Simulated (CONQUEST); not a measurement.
# SiC (Moissanite 3C) under changes of volume

One of the cells (10.346 Å³/atom); the others are scaled copies at fixed shape and fractional positions:

```
Si C
1.0
     3.08157    0.00000    0.00000
     0.00000    3.08157    0.00000
     0.00000    0.00000    4.35800
Si C
2 2
Cartesian
  0.0000 0.0000 0.0000
  1.5408 1.5408 2.1790
  0.0000 1.5408 1.0895
  1.5408 0.0000 3.2685
```

| Quantity | Value |
| --- | --- |
| Program | CONQUEST 1.3 |
| Functional | PBE |
| Potentials or basis | PseudoDojo NC PBE, SZP, grid of 32 × 32 × 48 points |
| k mesh | 9 × 9 × 6 |
| Occupations | fermi-dirac, width 0.05 eV |
| Spin | no spin polarisation |

```csv
volume (Å³/atom),energy over the lowest point (meV/atom),pressure (GPa),gap on the mesh (eV)
9.725,102.16,29.2,1.42
9.932,68.38,23.1,1.44
10.139,?,?,?
10.346,23.04,12.4,1.47
10.553,10.11,7.8,1.49
10.760,2.45,3.9,1.50
10.967,0.00,0.0,1.51
```

Problem. What does the run at 10.139 Å³/atom give?

Solution. Energy over the lowest point 42.22 meV/atom; pressure 17.5 GPa; gap on the mesh 1.46 eV.

Worked out: A Birch-Murnaghan fit of order 3 (a polynomial in V^(-2/3)) to the other rows has its minimum at 10.98 Å³/atom, just outside them, with B0 = V·E''(V) = 182 GPa and B' = 4.7. It gives 42.29 meV/atom at 10.139 Å³/atom, against the run's 42.22, and -dE/dV = 17.4 GPa, against 17.5. A straight line through the other rows of the gap, of slope 0.76 eV per unit of ln V, gives 1.45 eV, against the run's 1.46.

Energies are extrapolated to zero smearing.

Caveats: the atomic basis is small; an odd mesh through Γ misses points on the zone boundary, where band edges often lie; the basis of atomic orbitals isn't converged, which shifts pressures, moduli and gaps; the run breaks the cell's symmetry a little (some runs).

Timing: 7 timed runs behind this (PBE equation of state) took 29 to 41 s of wall time each (median 33 s), on one thread of Intel Xeon 6975P-C (Granite Rapids). Launch command: `Conquest`. The hosts were shared, so the times are rough.
